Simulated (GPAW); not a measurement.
# HfO2 (Fm-3m) in GPAW: a series of runs

Aim: see how the results for HfO2 move with the level of theory and the settings. Levels: RPBE+D4, revPBE+D3(BJ). Tasks: relaxation of cell and atoms.

Program: GPAW 26.7.0. These are calculated values, not measurements. Logs are shortened: lines on timing, memory, paths and dates and some standing lists are left out, and cuts for length are marked. The log counts tension as positive stress, the text compression.

## (1) Starting point

Symmetry: Fm-3m, No. 225, cubic system. Conventional cell: a = 5.115 Å, b = 5.115 Å, c = 5.115 Å, α = 90.00°, β = 90.00°, γ = 90.00°. Around Hf (site symmetry m-3m) lie 8 O at 2.21 Å. Around O (site symmetry -43m) lie 4 Hf at 2.21 Å.

Measurements of this composition are mostly on another form, of space group No. 14.

## (2) Relaxation of cell and atoms, RPBE+D4, target pressure 1 GPa, at which the enthalpy is minimised

Input file run.py:

```python
from ase import Atoms
from ase.calculators.mixing import SumCalculator
from ase.filters import FrechetCellFilter
from ase.io import write
from ase.optimize import FIRE
from ase.units import GPa
from dftd4.ase import DFTD4
from gpaw import GPAW, PW

atoms = Atoms(['Hf', 'O', 'O'],
              cell=[[0.0, 2.5575, 2.5575],
                    [2.5575, 0.0, 2.5575],
                    [2.5575, 2.5575, 0.0]],
              scaled_positions=[[0.0, 0.0, 0.0],
                                [0.75, 0.75, 0.75],
                                [0.25, 0.25, 0.25]],
              pbc=True)

calc = GPAW(mode=PW(800),
            xc='RPBE',
            kpts={'size': (9, 9, 9), 'gamma': True},
            occupations={'name': 'fermi-dirac', 'width': 0.05},
            nbands=24,
            convergence={'density': 1e-05, 'forces': 0.0001},
            maxiter=150,
            txt='gpaw.txt')
atoms.calc = SumCalculator([calc, DFTD4(method='rpbe')])
opt = FIRE(FrechetCellFilter(atoms, scalar_pressure=1 * GPa), trajectory='relax.traj', logfile='-')
done = opt.run(fmax=0.05, steps=60)
calc.write('gs.gpw')
write('result.traj', atoms)
print('Converged:', done)
print('Cell:', atoms.cell.cellpar().round(4))
print('Volume:', round(atoms.get_volume(), 4))
print(atoms.get_scaled_positions().round(5))
```

Potentials or basis: the program's PAW data sets (release 1.2.1) made for this functional, pw.

Command:

```sh
$ OMP_NUM_THREADS=1 python run.py
```

gpaw.txt:

```text
__  _  _
 | _ |_)|_||  |
 |__||  | ||/\| - 26.7.0

Input parameters:
  mode=PW(ecut=800.0),
  convergence={'density': 1e-05, 'forces': 0.0001},
  kpts=MonkhorstPack(size=(9, 9, 9), gamma=True),
  maxiter=150,
  nbands=24,
  occupations=Occupations(name='fermi-dirac', width=0.05),
  xc=XC(name='RPBE')

Diagonalizing LCAO Hamiltonian
Converting LCAO to pw mode

                   O

           O

       Hf

Atoms  # Å, Bohr magnetons
|   | symbol |        x |        y |        z |    initial magnetic moments |
|---|--------|----------|----------|----------|-----------------------------|
| 0 |     Hf | 0.000000 | 0.000000 | 0.000000 | ( 0.0000,  0.0000,  0.0000) |
| 1 |      O | 3.836250 | 3.836250 | 3.836250 | ( 0.0000,  0.0000,  0.0000) |
| 2 |      O | 1.278750 | 1.278750 | 1.278750 | ( 0.0000,  0.0000,  0.0000) |

Unit cell  # Å
| periodic |        x |        y |        z |  lengths |    angles |
|----------|----------|----------|----------|----------|-----------|
|      yes | 0.000000 | 2.557500 | 2.557500 | 3.616851 | 60.000000 |
|      yes | 2.557500 | 0.000000 | 2.557500 | 3.616851 | 60.000000 |
|      yes | 2.557500 | 2.557500 | 0.000000 | 3.616851 | 60.000000 |

Number of symmetries: 48
Symmetry operations  # r_c * U_cc + t_c -> r_c
|    | kind |            matrix            |
|----|------|------------------------------|
|  0 |  σ   |  1, 0, 0,  1, 0,-1,  1,-1, 0 |
|  1 |  C2  |  1, 0, 0,  1,-1, 0,  1, 0,-1 |
|  2 |  E   |  1, 0, 0,  0, 1, 0,  0, 0, 1 |
|  3 |  σ   |  1, 0, 0,  0, 0, 1,  0, 1, 0 |
|  4 |  C4  |  1, 0,-1,  1, 0, 0,  1,-1, 0 |
|  5 |  S6  |  1, 0,-1,  1,-1, 0,  1, 0, 0 |
|  6 |  σ   |  1, 0,-1,  0, 1,-1,  0, 0,-1 |
|  7 |  C3  |  1, 0,-1,  0, 0,-1,  0, 1,-1 |
|  8 |  S6  |  1,-1, 0,  1, 0, 0,  1, 0,-1 |
|  9 |  C4  |  1,-1, 0,  1, 0,-1,  1, 0, 0 |
| 10 |  C3  |  1,-1, 0,  0,-1, 1,  0,-1, 0 |
| 11 |  σ   |  1,-1, 0,  0,-1, 0,  0,-1, 1 |
| 12 |  σ   |  0, 1, 0,  1, 0, 0,  0, 0, 1 |
| 13 |  C4  |  0, 1, 0,  0, 1,-1, -1, 1, 0 |
| 14 |  C3  |  0, 1, 0,  0, 0, 1,  1, 0, 0 |
| 15 |  S6  |  0, 1, 0, -1, 1, 0,  0, 1,-1 |
| 16 |  C2  |  0, 1,-1,  1, 0,-1,  0, 0,-1 |
| 17 |  σ   |  0, 1,-1,  0, 1, 0, -1, 1, 0 |
| 18 |  S4  |  0, 1,-1,  0, 0,-1,  1, 0,-1 |
| 19 |  C4  |  0, 1,-1, -1, 1, 0,  0, 1, 0 |
| 20 |  C3  |  0, 0, 1,  1, 0, 0,  0, 1, 0 |
| 21 |  σ   |  0, 0, 1,  0, 1, 0,  1, 0, 0 |
| 22 |  S6  |  0, 0, 1,  0,-1, 1, -1, 0, 1 |
| 23 |  C4  |  0, 0, 1, -1, 0, 1,  0,-1, 1 |
| 24 |  S4  |  0, 0,-1,  1, 0,-1,  0, 1,-1 |
| 25 |  C3  |  0, 0,-1,  0, 1,-1,  1, 0,-1 |
| 26 |  C2  |  0, 0,-1,  0,-1, 0, -1, 0, 0 |
| 27 |  S6  |  0, 0,-1, -1, 0, 0,  0,-1, 0 |
| 28 |  S4  |  0,-1, 1,  1,-1, 0,  0,-1, 0 |
| 29 |  C4  |  0,-1, 1,  0, 0, 1, -1, 0, 1 |
| 30 |  C2  |  0,-1, 1,  0,-1, 0,  1,-1, 0 |
| 31 |  σ   |  0,-1, 1, -1, 0, 1,  0, 0, 1 |
| 32 |  C3  |  0,-1, 0,  1,-1, 0,  0,-1, 1 |
| 33 |  S6  |  0,-1, 0,  0, 0,-1, -1, 0, 0 |
| 34 |  S4  |  0,-1, 0,  0,-1, 1,  1,-1, 0 |
| 35 |  C2  |  0,-1, 0, -1, 0, 0,  0, 0,-1 |
| 36 |  C2  | -1, 1, 0,  0, 1, 0,  0, 1,-1 |
| 37 |  S6  | -1, 1, 0,  0, 1,-1,  0, 1, 0 |
| 38 |  S4  | -1, 1, 0, -1, 0, 1, -1, 0, 0 |
| 39 |  C3  | -1, 1, 0, -1, 0, 0, -1, 0, 1 |
| 40 |  S6  | -1, 0, 1,  0, 0, 1,  0,-1, 1 |
| 41 |  C2  | -1, 0, 1,  0,-1, 1,  0, 0, 1 |
| 42 |  C3  | -1, 0, 1, -1, 1, 0, -1, 0, 0 |
| 43 |  S4  | -1, 0, 1, -1, 0, 0, -1, 1, 0 |
| 44 |  C2  | -1, 0, 0,  0, 0,-1,  0,-1, 0 |
| 45 |  i   | -1, 0, 0,  0,-1, 0,  0, 0,-1 |
| 46 |  σ   | -1, 0, 0, -1, 1, 0, -1, 0, 1 |
| 47 |  C2  | -1, 0, 0, -1, 0, 1, -1, 1, 0 |

BZ-sampling:
  Number of BZ points: 729
  Number of IBZ points: 35
[... 130 lines left out ...]
SCF iterations
|iter     | |      energy | eigst |  dens |force |
|---------|-|-------------|-------|-------|------|
|iter:   1| |  -30.883243 | +0.05 |       |      |
|iter:   2| |  -29.737935 | -2.16 | -0.80 |      |
|iter:   3| |  -26.758135 | -1.08 | -0.86 |      |
|iter:   4| |  -26.767990 | -2.64 | -1.45 |      |
|iter:   5| |  -26.790561 | -3.01 | -1.70 |      |
|iter:   6| |  -26.790278 | -4.91 | -2.75 |      |
|iter:   7| |  -26.790358c| -5.54 | -3.24 |      |
|iter:   8| |  -26.790372c| -6.52 | -3.69 |      |
|iter:   9| |  -26.790372c| -8.25c| -4.49 |      |
|iter:  10| |  -26.790372c| -7.48c| -5.08c|      |
|iter:  11| |  -26.790372c| -8.71c| -5.88c|-16.79c|

Converged in 11 steps
Energy contributions relative to reference atoms: (reference = -413984.881668)

Energy contributions:
  Kinetic:          22.732670
  Coulomb:         -26.654887
  Zero:              0.318040
  External:          0.000000
  Xc:              -23.186194
  Entropy:          -0.000000
  Spinorbit:         0.000000
  ----------------------------
  Free energy:     -26.790372
  Extrapolated:    -26.790372
[... 35 lines left out ...]
Stress tensor  # eV/Ang^3
|         x |         y |         z |
|-----------|-----------|-----------|
| -0.016938 | -0.000000 | -0.000000 |
| -0.000000 | -0.016938 |  0.000000 |
| -0.000000 |  0.000000 | -0.016938 |

Forces  # eV/Ang
|       x |        y |       z |
|---------|----------|---------|
| 0.00000 | -0.00000 | 0.00000 |  # Hf   0
| 0.00000 |  0.00000 | 0.00000 |  # O    1
| 0.00000 |  0.00000 | 0.00000 |  # O    2

Diagonalizing LCAO Hamiltonian
Converting LCAO to pw mode

                   O

           O

       Hf

Atoms  # Å, Bohr magnetons
|   | symbol |         x |         y |         z |    initial magnetic moments |
|---|--------|-----------|-----------|-----------|-----------------------------|
| 0 |     Hf | -0.000000 | -0.000000 | -0.000000 | ( 0.0000,  0.0000,  0.0000) |
| 1 |      O |  3.831483 |  3.831483 |  3.831483 | ( 0.0000,  0.0000,  0.0000) |
| 2 |      O |  1.277161 |  1.277161 |  1.277161 | ( 0.0000,  0.0000,  0.0000) |

Unit cell  # Å
| periodic |        x |        y |        z |  lengths |    angles |
|----------|----------|----------|----------|----------|-----------|
|      yes | 0.000000 | 2.554322 | 2.554322 | 3.612357 | 59.999998 |
|      yes | 2.554322 | 0.000000 | 2.554322 | 3.612357 | 59.999998 |
|      yes | 2.554322 | 2.554322 | 0.000000 | 3.612357 | 59.999998 |
[... 151 lines left out ...]
SCF iterations
|iter     | |      energy | eigst |  dens |force |
|---------|-|-------------|-------|-------|------|
|iter:   1| |  -30.877797 | +0.05 |       |      |
|iter:   2| |  -29.734577 | -2.16 | -0.80 |      |
|iter:   3| |  -26.755335 | -1.08 | -0.86 |      |
|iter:   4| |  -26.765472 | -2.64 | -1.45 |      |
|iter:   5| |  -26.787949 | -3.02 | -1.70 |      |
|iter:   6| |  -26.787683 | -4.93 | -2.75 |      |
|iter:   7| |  -26.787761c| -5.55 | -3.24 |      |
|iter:   8| |  -26.787775c| -6.52 | -3.69 |      |
|iter:   9| |  -26.787775c| -8.26c| -4.50 |      |
|iter:  10| |  -26.787775c| -7.49c| -5.08c|      |
|iter:  11| |  -26.787775c| -8.73c| -5.89c|-6.73c|

Converged in 11 steps
Energy contributions relative to reference atoms: (reference = -413984.881668)

Energy contributions:
  Kinetic:          23.504501
  Coulomb:         -27.298225
  Zero:              0.320971
  External:          0.000000
  Xc:              -23.315021
  Entropy:          -0.000000
  Spinorbit:         0.000000
  ----------------------------
  Free energy:     -26.787775
  Extrapolated:    -26.787775
[... 42 lines left out ...]
Forces  # eV/Ang
|        x |        y |        z |
|----------|----------|----------|
|  0.00000 | -0.00000 |  0.00000 |  # Hf   0
| -0.00001 | -0.00001 | -0.00001 |  # O    1
|  0.00001 |  0.00001 |  0.00001 |  # O    2

Interpolating wave functions to new cell

                   O

           O

       Hf

Atoms  # Å, Bohr magnetons
|   | symbol |        x |         y |         z |    initial magnetic moments |
|---|--------|----------|-----------|-----------|-----------------------------|
| 0 |     Hf | 0.000000 | -0.000000 | -0.000000 | ( 0.0000,  0.0000,  0.0000) |
| 1 |      O | 3.822753 |  3.822753 |  3.822753 | ( 0.0000,  0.0000,  0.0000) |
| 2 |      O | 1.274251 |  1.274251 |  1.274251 | ( 0.0000,  0.0000,  0.0000) |

Unit cell  # Å
| periodic |        x |        y |        z |  lengths |    angles |
|----------|----------|----------|----------|----------|-----------|
|      yes | 0.000001 | 2.548502 | 2.548502 | 3.604126 | 59.999977 |
|      yes | 2.548502 | 0.000001 | 2.548502 | 3.604126 | 59.999977 |
|      yes | 2.548502 | 2.548502 | 0.000001 | 3.604126 | 59.999977 |
[... 219 lines left out ...]
Forces  # eV/Ang
|        x |        y |        z |
|----------|----------|----------|
| -0.00000 | -0.00000 |  0.00000 |  # Hf   0
| -0.00000 | -0.00000 | -0.00000 |  # O    1
|  0.00000 |  0.00000 |  0.00000 |  # O    2

Interpolating wave functions to new cell

                   O

           O

       Hf

Atoms  # Å, Bohr magnetons
|   | symbol |        x |         y |         z |    initial magnetic moments |
|---|--------|----------|-----------|-----------|-----------------------------|
| 0 |     Hf | 0.000000 | -0.000000 | -0.000000 | ( 0.0000,  0.0000,  0.0000) |
| 1 |      O | 3.811542 |  3.811542 |  3.811542 | ( 0.0000,  0.0000,  0.0000) |
| 2 |      O | 1.270514 |  1.270514 |  1.270514 | ( 0.0000,  0.0000,  0.0000) |

Unit cell  # Å
| periodic |        x |        y |        z |  lengths |    angles |
|----------|----------|----------|----------|----------|-----------|
|      yes | 0.000002 | 2.541027 | 2.541027 | 3.593554 | 59.999938 |
|      yes | 2.541027 | 0.000002 | 2.541027 | 3.593554 | 59.999938 |
|      yes | 2.541027 | 2.541027 | 0.000002 | 3.593554 | 59.999938 |
[... 219 lines left out ...]
Forces  # eV/Ang
|        x |        y |        z |
|----------|----------|----------|
|  0.00000 | -0.00000 |  0.00000 |  # Hf   0
|  0.00000 |  0.00000 |  0.00000 |  # O    1
| -0.00000 | -0.00000 | -0.00000 |  # O    2

# Writing to gs.gpw (mode='')
```

It took 2.3 min on 1 thread of Intel Xeon Platinum 8488C (Sapphire Rapids), shared host; peak memory 0.37 GiB.

Results:

```yaml
Free_energy: -27.9677 eV
Relaxed_volume: 10.94 Å³/atom
Relaxed_cell: a = 3.594 Å, b = 3.594 Å, c = 3.594 Å, α = 60.00°, β = 60.00°, γ = 60.00°
Space_group_after_relaxing_to_0.05_Å: Fm-3m (No. 225)
Energy_change_on_relaxing_the_enthalpy_is_what_falls: -2.6 meV/atom
Ionic_steps: 4
Pressure_after_relaxing: 0.3 GPa
Band_gap_on_the_k_mesh: 3.97 eV, indirect (least direct gap 4.10 eV)
Dispersion_energy_per_atom: -0.400 eV
```

The path:
```
step  energy change (eV)  largest force (eV/Å)  pressure (GPa)  volume (Å³)
   1              0.0000                0.0000           -4.36        33.46
   2             -0.0029                0.0000           -3.49        33.33
   3             -0.0065                0.0000           -1.86        33.10
   4             -0.0078                0.0000            0.32        32.81
```

Final structure:
```
Hf O
1.0
     0.00000    2.54103    2.54103
     2.54103    0.00000    2.54103
     2.54103    2.54103    0.00000
Hf O
1 2
Direct
  0.00000 0.00000 0.00000
  0.75000 0.75000 0.75000
  0.25000 0.25000 0.25000
```

Caveat: the real-space grid changes only in steps as the cell moves; spin-orbit coupling is left out, which moves the levels of the heavy elements; an odd mesh through Γ misses points on the zone boundary, where band edges often lie.

## (3) Relaxation of cell and atoms, revPBE+D3(BJ), target pressure 20 GPa, at which the enthalpy is minimised

run.py, as its differences from that of step 2:

```diff
@@ -6,3 +6,3 @@
 from ase.units import GPa
-from dftd4.ase import DFTD4
+from dftd3.ase import DFTD3
 from gpaw import GPAW, PW
@@ -19,3 +19,3 @@
 calc = GPAW(mode=PW(800),
-            xc='RPBE',
+            xc='revPBE',
             kpts={'size': (9, 9, 9), 'gamma': True},
@@ -26,5 +26,5 @@
             txt='gpaw.txt')
-atoms.calc = SumCalculator([calc, DFTD4(method='rpbe')])
-opt = FIRE(FrechetCellFilter(atoms, scalar_pressure=1 * GPa), trajectory='relax.traj', logfile='-')
-done = opt.run(fmax=0.05, steps=60)
+atoms.calc = SumCalculator([calc, DFTD3(method='revpbe', damping='d3bj')])
+opt = FIRE(FrechetCellFilter(atoms, scalar_pressure=20 * GPa), trajectory='relax.traj', logfile='-')
+done = opt.run(fmax=0.01, steps=40)
 calc.write('gs.gpw')
```

Potentials or basis: the program's PAW data sets (release 1.2.1) made for this functional, pw.

Command:

```sh
$ OMP_NUM_THREADS=1 python run.py
```

It took 2 min on 1 thread of Intel Xeon Platinum 8488C (Sapphire Rapids), shared host; peak memory 0.27 GiB.

It converged, with:

| Quantity | Value |
| --- | --- |
| Free energy | -28.1658 eV |
| Relaxed volume | 10.19 Å³/atom |
| Relaxed cell | a = 3.510 Å, b = 3.510 Å, c = 3.510 Å, α = 60.00°, β = 60.00°, γ = 60.00° |
| Space group after relaxing (to 0.05 Å) | Fm-3m (No. 225) |
| Energy change on relaxing (the enthalpy is what falls) | +38.4 meV/atom |
| Ionic steps | 9 |
| Pressure after relaxing | 20.1 GPa |
| Band gap on the k mesh | 4.11 eV, indirect (least direct gap 4.28 eV) |
| Dispersion energy per atom | -0.481 eV |

The path:
```tsv
step	energy change (eV)	largest force (eV/Å)	pressure (GPa)	volume (Å³)
1	0.0000	0.0000	-5.56	33.46
2	-0.0121	0.0000	-1.23	32.87
3	0.0086	0.0000	7.52	31.82
4	0.1181	0.0000	20.34	30.56
5	0.1179	0.0000	20.32	30.56
6	0.1174	0.0000	20.29	30.56
7	0.1169	0.0000	20.23	30.57
8	0.1161	0.0000	20.17	30.57
9	0.1153	0.0000	20.10	30.58
```

Final structure:
```yaml
crystal:
  lattice:
    - [0.00000, 2.48196, 2.48196]
    - [2.48196, 0.00000, 2.48196]
    - [2.48196, 2.48196, 0.00000]
  atoms:
    - { symbol: Hf, position: [0.00000, 0.00000, 0.00000] }
    - { symbol: O, position: [0.75000, 0.75000, 0.75000] }
    - { symbol: O, position: [0.25000, 0.25000, 0.25000] }
```

Levels at points of the mesh, in eV from the valence-band top:
| k point | band 10 | band 11 | band 12 | band 13 | band 14 | band 15 |
| --- | --- | --- | --- | --- | --- | --- |
| (0.00, 0.00, 0.00) | -0.59 | -0.59 | -0.59 | 4.11 | 4.11 | 6.52 |

Caveat: the real-space grid changes only in steps as the cell moves; spin-orbit coupling is left out, which moves the levels of the heavy elements; an odd mesh through Γ misses points on the zone boundary, where band edges often lie.
